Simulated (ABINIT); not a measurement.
Runs of ABINIT 10.8.3 (patched build) on HgS. It takes space group F-43m (No. 216, cubic). The conventional cell has a = 5.852 Å, b = 5.852 Å, c = 5.852 Å, α = 90.00°, β = 90.00°, γ = 90.00°. Hg (site symmetry -43m) is surrounded by 4 S at 2.53 Å. S (site symmetry -43m) is surrounded by 4 Hg at 2.53 Å. Measurements of this composition are mostly on another form, of space group No. 152.

```csv
task,level,potentials or basis,k mesh,cutoff (eV),fine-grid cutoff,gap on the mesh (eV),pressure (GPa)
band structure,SOGGA,JTH PAW PBE v2.0,8 × 8 × 8,544,1088.46 eV,none,0.1
band structure,BLYP,PseudoDojo NC SR PBE v0.4.1 standard,8 × 8 × 8,898,-,none,8.5
band structure,revPBE,PseudoDojo NC SR PBE v0.4.1 standard,8 × 8 × 8,898,-,none,(a)
band structure,LDA-PZ,PseudoDojo NC SR LDA v0.4.1 standard,8 × 8 × 8,816,-,none,-1.5
band structure,BP86,JTH PAW PBE v2.0,8 × 8 × 8,544,1088.46 eV,none,4.7
band structure,RPBE,JTH PAW PBE v2.0,8 × 8 × 8,544,1088.46 eV,none,(c)
band structure,LDA-Teter,PseudoDojo NC SR LDA v0.4.1 standard,8 × 8 × 8,816,-,none,(b)
band structure,PBEsol,PseudoDojo NC SR PBEsol v0.4.1 standard,8 × 8 × 8,898,-,none,0.7
band structure,PBE,JTH PAW PBE v2.0,8 × 8 × 8,544,1088.46 eV,none,4.3
single point,PBEsol,JTH PAW PBE v2.0,10 × 10 × 10,544,1088.46 eV,none,0.9
```

Alike in all rows: no spin polarisation; cell as given; smearing fermi-dirac 0.05 eV.

Task: Estimate the missing entries.

Result: (a) 5.7; (b) -1.4; (c) 6.5.

Caveats: spin-orbit coupling is left out, which moves the levels of the heavy elements (some runs); the PAW data sets were made with another functional, which shifts forces and pressure a little (some runs); the potentials were made for another functional, which shifts forces and pressure (some runs).

A k mesh can miss the band edges, and the runs leave out spin-orbit coupling on Hg.

A gap of «none» marks a metal or a gap under the smearing width.

The runs don't all hold the same shells in valence.

Run times: 10 timed runs behind this (inputs of 2 atoms) needed 88 s to 4.6 min of wall time each (median 2.6 min), on one thread of Arm Neoverse V1. Of these: PBEsol single point, 88 s; SOGGA band structure, 1.8 min; BP86 band structure, 2.4 min; LDA-PZ band structure, 2.8 min; BLYP band structure, 3.6 min; PBEsol band structure, 4.6 min. Launch command: `abinit run.abi > log 2>&1`. Each time covers all that its run computed. The hosts were shared with other jobs, which can slow a run.
